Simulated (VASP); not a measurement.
HgF2: single point with PBE+D3(BJ)

HgF2:

```
CELL_PARAMETERS angstrom
0.00000 2.80357 2.80357
2.80357 0.00000 2.80357
2.80357 2.80357 0.00000
ATOMIC_POSITIONS crystal
Hg 0.00000 0.00000 0.00000
F 0.25000 0.25000 0.25000
F 0.75000 0.75000 0.75000
```

```json
{
 "Program": "VASP 6.6.1",
 "Task": "single point",
 "Functional": "PBE",
 "Dispersion": "D3(BJ)",
 "Potentials or basis": "VASP PAW PBE potentials, release 64 (Hg, F)",
 "Cutoff": "520 eV",
 "k mesh": "8 × 8 × 8",
 "Occupations": "gaussian, width 0.02 eV",
 "Spin": "no spin polarisation",
 "Dipole correction": "no",
 "Further INCAR settings": "ALGO = Normal; EDIFF = 1e-06; NBANDS = 20"
}
```

```json
{"Pressure": "0.4 GPa", "Band gap on the k mesh": "0.90 eV, direct", "Dispersion energy per atom": "-0.161 eV"}
```

Levels at points of the mesh, in eV from the valence-band top:
```csv
k point,band 9,band 10,band 11,band 12,band 13,band 14,band 15,band 16,band 17,band 18
"(0.00, 0.00, 0.00)",-1.28,-1.28,0.00,0.00,0.00,0.90,11.78,11.78,11.78,15.39
"(0.50, 0.00, 0.00)",-2.36,-2.00,-2.00,-0.08,-0.08,4.49,8.28,13.19,13.19,17.41
"(0.50, 0.50, 0.00)",-2.94,-2.57,-0.89,-0.14,-0.14,5.09,8.62,11.73,12.87,12.87
```

Wall time 21 s on 1 thread of Intel(R) Xeon(R) Platinum 8488C (Sapphire Rapids), on a shared host, peak memory 0.18 GiB.

Caveat: spin-orbit coupling is left out, which moves the levels of the heavy elements. A hybrid or GW would open this gap; PBE tends to underestimate it.
